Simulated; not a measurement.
Crystal: In.

```
In
1.0
     3.33548    0.00000    0.00000
    -1.66774    2.88861    0.00000
     0.00000    0.00000    5.50914
In
2
Cartesian
  1.6677 0.9629 4.1319
  0.0000 1.9257 1.3773
```

This isn't the form of In at room conditions, which is tetragonal.

- Program: an electronic-structure code
- Task: relaxation of cell and atoms
- Functional: RPBE
- Dispersion: D3(BJ)
- Potentials or basis: built-in PAW
- Cutoff: 420 eV (not typed: the program's choice for these potentials)
- k mesh: 9 × 9 × 5
- Occupations: fermi-dirac, width 0.05 eV
- Spin: no spin polarisation

At the start: volume 26.54 Å³/atom.

**Question.** How do energy, volume and symmetry change on relaxing?

**Answer.** It ends after 7 steps and the volume is 20.20 Å³/atom (-23.9 %); space group P6_3/mmc (No. 194, to 0.05 Å).

The path:
| step | energy change (eV) | largest force (eV/Å) | volume (Å³) |
| --- | --- | --- | --- |
| 1 | 0.0000 | 0.0000 | 53.08 |
| 2 | -0.5857 | 0.0000 | 45.91 |
| 3 | -0.7879 | 0.0000 | 40.55 |
| 4 | -0.7886 | 0.0000 | 40.41 |
| 5 | -0.7852 | 0.0000 | 40.41 |
| 6 | -0.7852 | 0.0000 | 40.39 |
| 7 | -0.7852 | 0.0000 | 40.39 |

Final structure:
```yaml
crystal:
  lattice:
    - [3.06068, 0.00000, 0.00000]
    - [-1.53034, 2.65062, 0.00000]
    - [0.00000, 0.00000, 4.97892]
  atoms:
    - { symbol: In, position: [0.66667, 0.33333, 0.75000] }
    - { symbol: In, position: [0.33333, 0.66667, 0.25000] }
```

Caveat: the volume moved by over 15 %; the plane-wave basis is chosen anew once the cell has moved, so the energies of steps on either side of that aren't comparable; pairwise dispersion overbinds metals, which lowers pressure and volume; the PAW data sets come from PBE, with cores solved anew for the run's functional, which leaves a small shift of forces and pressure.

Time and hardware: the RPBE+D3(BJ) cell relaxation behind this (2 atoms in its input) took 19 s of wall time on 2 threads of Intel Xeon at 2.5 GHz (Skylake/Cascade Lake), with a peak memory of 0.37 GiB. Launch command: `dft run input.yaml --threads 2 --pin off --max-ram 5632MiB --backend cpu --events-out ev --progress --plain --runs-dir out`. The host was shared with other jobs. The program was a development build.
